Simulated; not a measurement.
**HfPt: a sweep of one setting**

```yaml
crystal:
  lattice:
    - [3.23000, 0.00000, 0.00000]
    - [0.00000, 3.23000, 0.00000]
    - [0.00000, 0.00000, 3.23000]
  atoms:
    - { symbol: Hf, position: [0.00000, 0.00000, 0.00000] }
    - { symbol: Pt, position: [0.50000, 0.50000, 0.50000] }
```

Atoms are numbered in the order listed.

The cell comes from COD entry 1522741, which wasn't checked; take it as a given geometry.

Spin–orbit coupling is left out, though it moves levels of the heavy atoms by tenths of an eV or more.

These are results of an electronic-structure code, DFT, PBE, PAW with the program's default frozen-core files, scalar-relativistic, not measurements.

The runs use a Γ-centred 11×11×11 k mesh, Fermi–Dirac smearing of 0.03 eV, cutoff 420 eV, no spin polarisation. One setting is then changed at a time.

```json
{"k mesh": "11×11×11 (base)", "free energy less the base's (meV/atom)": "0.0", "P (GPa)": "21.15"}
{"k mesh": "3×3×3", "free energy less the base's (meV/atom)": "175", "P (GPa)": "17.84"}
{"k mesh": "6×6×6", "free energy less the base's (meV/atom)": "18.2", "P (GPa)": "20.03"}
{"k mesh": "8×8×8", "free energy less the base's (meV/atom)": "-3.5", "P (GPa)": "21.43"}
{"k mesh": "15×15×15", "free energy less the base's (meV/atom)": "-3.2", "P (GPa)": "20.87"}
```

Cost: 5 timed runs behind this (inputs of 2 atoms) took 4.2 to 15 s of wall time each (median 5.7 s), on one thread (processor not recorded). The program was a development build.
